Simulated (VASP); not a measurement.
The system is SiO2 (Quartz).

```
Si O
1.0
     4.94929    0.00000    0.00000
    -2.47465    4.28621    0.00000
     0.00000    0.00000    5.44439
Si O
3 6
Direct
  0.53018 0.00000 0.33333
  0.00000 0.53018 0.66667
  0.46982 0.46982 0.00000
  0.14505 0.41279 0.88150
  0.58721 0.73226 0.21483
  0.26774 0.85495 0.54817
  0.41279 0.14505 0.11850
  0.73226 0.58721 0.78517
  0.85495 0.26774 0.45183
```

Base run:

* Program: VASP 6.6.1
* Functional: PBE
* Potentials or basis: VASP PAW PBE potentials, release 64 (Si, O)
* Cutoff: 520 eV
* k mesh: 6 × 6 × 5
* Occupations: gaussian, width 0.03 eV
* Spin: no spin polarisation

Its results: band gap on the k mesh 5.82 eV, indirect (least direct gap 6.13 eV); pressure 2.6 GPa; largest force 0.086 eV/Å.

Q: After a change of settings the same cell gave: band gap on the k mesh 6.48 eV, indirect (least direct gap 6.79 eV); pressure -2.7 GPa; largest force 0.186 eV/Å. Which change was it?
A. further incar settings from ALGO = Normal; EDIFF = 1e-06; NBANDS = 34 to ALGO = Normal; EDIFF = 1e-06; NBANDS = 48
B. functional from PBE to LDA; potentials or basis from VASP PAW PBE potentials, release 64 (Si, O) to VASP PAW LDA potentials, release 64 (Si, O)
C. functional from PBE to r2SCAN

A: C.

r2SCAN gives the wider gap, since meta-GGAs in the generalised Kohn-Sham scheme recover part of the derivative discontinuity.

Caveats: the PAW data sets were made with another functional, which shifts forces and pressure a little (some runs).

Cost: 6 timed runs behind this (inputs of 9 atoms) needed 28 s to 11 min of wall time each (median 2 min), on 4 MPI ranks of Intel Xeon 6975P-C (Granite Rapids). For example: PBE band structure, 77 s; LDA band structure, 78 s; r2SCAN band structure, 4.2 min. Launch command: `mpirun -np 4 vasp_std > vasp.out`. Each time covers all that its run computed. The hosts were shared, so the times are rough.
